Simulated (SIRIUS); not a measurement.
**YbSi2: equation of state with PBEsol**

YbSi2:

```
CELL_PARAMETERS angstrom
3.77100 0.00000 0.00000
-1.88550 3.26578 0.00000
0.00000 0.00000 4.09800
ATOMIC_POSITIONS crystal
Yb 0.00000 0.00000 0.00000
Si 0.66667 0.33333 0.50000
Si 0.33333 0.66667 0.50000
```

| Quantity | Value |
| --- | --- |
| Program | SIRIUS 7.12.0 |
| Task | equation of state |
| Functional | PBEsol |
| Potentials or basis | all-electron FP-LAPW |
| Cutoff | 226 eV |
| Basis | apw+lo standard |
| k mesh | 8 × 8 × 7 |
| Occupations | fermi-dirac, width 0.05 eV |
| Spin | collinear spin, ferromagnetic start |
| Starting moments | [1.0, 0.0, 0.0] μB |

| Quantity | Value |
| --- | --- |
| Equilibrium volume | 18.57 Å³/atom (rough: see the caveat) |
| Bulk modulus at fixed shape and positions | 92 GPa (rough) |

Energy against volume, from the lowest point:
| volume (Å³/atom) | energy (meV/atom) |
| --- | --- |
| 15.813 | 145.44 |
| 16.150 | 105.72 |
| 16.486 | 73.05 |
| 16.823 | 46.82 |
| 17.159 | 25.99 |
| 17.496 | 10.70 |
| 17.832 | 0.00 |

All runs of the series together: 27 min on 2 threads of Arm Neoverse V2, on a shared host.

Caveat: the minimum lies near or beyond the end of the volumes run; the cell was scaled at fixed shape and fractional positions, which overstates the stiffness of a crystal with free parameters, most of all of layers and chains; without U or exact exchange the f levels are misplaced, which can close gaps and shift moments and volumes. The state reached can hang on the start; a lower one may exist.
